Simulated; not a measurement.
# YTe: what relativity and spin–orbit coupling change

```yaml
crystal:
  lattice:
    - [0.00000, 3.08034, 3.08034]
    - [3.08034, 0.00000, 3.08034]
    - [3.08034, 3.08034, 0.00000]
  atoms:
    - { symbol: Y, position: [0.00000, 0.00000, 0.00000] }
    - { symbol: Te, position: [0.50000, 0.50000, 0.50000] }
```

Atoms are numbered in the order listed.

The cell is the one relaxed in the Materials Project (mp-1708), not relaxed further here; entries there can be hypothetical.

Spin polarisation is left out, and whether a magnetic state lies lower isn't shown here.

One fixed cell is solved with PBEsol by full-potential LAPW under different relativistic treatments. Pressure is positive in compression.

Settings: a Γ-centred 9×9×9 k mesh, Fermi–Dirac smearing of 0.08 eV, basis error target 1 meV/atom, no spin polarisation.

```
                 setting  P (GPa)  lowest level at Γ above −25 eV, from the valence-band top or, without a gap, the Fermi level (eV)
     scalar-relativistic    -2.47                                                                                             -23.77
        non-relativistic        ?                                                                                                  ?
with spin–orbit coupling    -2.47                                                                                             -24.76
```

Give the missing entry: row "non-relativistic", column "lowest level at Γ above −25 eV, from the valence-band top or, without a gap, the Fermi level (eV)".

-23.34.

What belongs in the row "non-relativistic", column "P (GPa)"?

-1.74.

Run times: 3 timed runs behind this (inputs of 2 atoms) needed 6.7 to 55 s of wall time each, on one thread of Intel Xeon 6975P-C (Granite Rapids), where recorded. Some hosts were shared, so the times are rough. The program was a development build.
